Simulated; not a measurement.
## MgAu: enthalpy against pressure

MgAu, Pm-3m, a = 3.272 Å. The structure is a COD entry; whether it is the stable form wasn't checked. The program: r2SCAN, PAW, 500 eV, Γ-centred 14×14×14 mesh on 2 atoms, Gaussian smearing 0.10 eV; no spin polarisation. Cell and atoms are relaxed at each pressure, and no other structure is tried, so the rows at high pressure may lie past a change of phase. y is the enthalpy over the state at zero pressure; there V0 = 17.508 Å³/atom. The pressures are the targets, met within 0.07 GPa.

| P (GPa) | y (eV/atom) |
| --- | --- |
| -1.0 | -0.1099 |
| 0.0 | 0.0000 |
| 1.0 | 0.1087 |
| 4.0 | 0.4283 |
| 12.0 | 1.2417 |
| 25.0 | ? |
| 50.0 | 4.6446 |
| 90.0 | 7.7684 |

Q: Fit y = c1 P + c2 P² + c3 P³ to the other rows, say what c1 and c2 mean, and predict the missing value.

A: Least squares on the rows shown. y = 0.10789 P − 0.00037542 P² + 1.5077×10⁻⁶ P³. Since dH/dP = V, c1 is V0: 0.10789 eV/GPa × 160.2 = 17.284 Å³ against 17.508; c2 = −V0/(2B0) gives B0 = 144 GPa, where a Birch–Murnaghan fit to the volumes of the same runs (not shown) gives 92 GPa: a cubic over this range folds the higher terms into c2. Above P = −c2/(3 c3) = 83 GPa the cubic's slope, the volume, would rise with pressure, so the form fails there. At P = 25.0 the fit asked for gives 2.4862 eV/atom. The run gave 2.4751 eV/atom, so the fit is 0.0111 eV/atom too high, 0.14 % of the span of the series, against an rms of 0.0015 eV/atom on the fitted rows. With a term in P⁴ added, a fit to the same known rows predicts 2.4700 eV/atom, a smaller miss on the other side.

Spin–orbit coupling is left out, which can shift energies with elements as heavy as these.

Cost: 8 of the runs behind this (inputs of 2 atoms) took 18 to 40 s of wall time each (median 33 s), on one thread of Arm Neoverse V1. For example: r2SCAN cell relaxation, 36 s. Launch command: `dft run input.yaml --threads 1 --pin off --max-ram 2560MiB --backend cpu --events-out ev --progress --plain --runs-dir out`. The hosts were shared, and the program was a development build.
